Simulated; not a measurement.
Crystal: CuO.

```
CELL_PARAMETERS angstrom
1.99097 -2.15355 0.00000
1.99097 2.15355 0.00000
0.00000 0.00000 5.15593
ATOMIC_POSITIONS crystal
Cu 0.50000 0.00000 0.00000
Cu 0.00000 0.50000 0.50000
O 0.50000 0.50000 0.25000
O 0.50000 0.50000 0.75000
```

Measurements of this composition are mostly on another form, of space group No. 15.

Base run:

```yaml
Program: an electronic-structure code
Functional: LDA
Potentials_or_basis: all-electron LAPW, scalar-relativistic
Cutoff: 405 eV
Density_cutoff: 1622 eV
Basis_error_allowed: 0.002 eV/atom
k_mesh: 9 × 9 × 5
Occupations: fermi-dirac, width 0.05 eV
Spin: no spin polarisation
```

Its results: pressure -12.0 GPa.

**Question.** After a change of settings the same cell gave: pressure -4.9 GPa. Which change was it?
A. functional from LDA to PBEsol; basis error allowed from 0.002 eV/atom to 0.001 eV/atom
B. functional from LDA to r2SCAN
C. functional from LDA to PBEsol
D. functional from LDA to PBEsol; hubbard terms from none to Cu d U = 8 eV

**Answer.** B.

Caveats: the run has no spin polarisation.

Not every run made on this cell is shown here.

Run times: 9 timed runs behind this (inputs of 4 atoms) needed 6 to 35 s of wall time each (median 24 s), on 2 threads of various AMD EPYC, Arm Neoverse and Intel Xeon processors. The hosts were shared with other jobs. The program was a development build.
